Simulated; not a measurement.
# Y2In (P6_3/mmc) under several functionals

Plane-wave DFT with scalar-relativistic PAW potentials. The same structure was relaxed (cell and atoms, symmetry kept) in separate runs at each level. No spin polarisation.

```csv
level,cutoff (eV),k mesh,V (Å³/atom),a (Å),c (Å),B0 (GPa)
PBEsol,420,12×12×6,27.252,5.327,6.653,58
PBE+D3(BJ),420,9×9×6,27.441,5.343,6.659,–
PBE,420,12×12×6,28.554,5.407,6.768,53
```

Problem. Where does r2SCAN (500 eV, k mesh 12×12×6) fall?

Solution. V (Å³/atom) 28.435, a (Å) 5.391, c (Å) 6.778, B0 (GPa) 57. Its volume is between those of PBE+D3(BJ) and PBE. The usual order of volumes, PBEsol < PBE, holds here (27.252, 28.554 Å³/atom). As a rule PBEsol, built on the gradient expansion of slowly varying densities, lies between LDA and PBE; PBE's stronger gradient term for exchange weakens bonds. Adding D3 to PBE changes the volume by -3.9 %; the term is attractive, so it pulls cells in. In metals the pairwise form ignores screening by the conduction electrons, so it can pull in too far. r2SCAN lies 0.4 % under PBE in volume. B0 goes from 58.5 to 53.5 GPa as the volume grows by 4.8 %; on one curve with B' = 3.9 the volume alone, B ∝ V^(−B'), would give 48.9 GPa, and the rest of the difference is the functional's own stiffness.

Timing: 19 of the runs behind this (inputs of 6 atoms) needed 59 s to 3 min of wall time each (median 88 s), on one thread of Arm Neoverse V1 or Intel Xeon Platinum 8375C (Ice Lake), where recorded. For example: PBE fixed-volume relaxation (7 runs), 59 to 81 s each; PBEsol cell relaxation, 3 min. This isn't a like-for-like benchmark. Some hosts were shared with other jobs. The program was a development build.
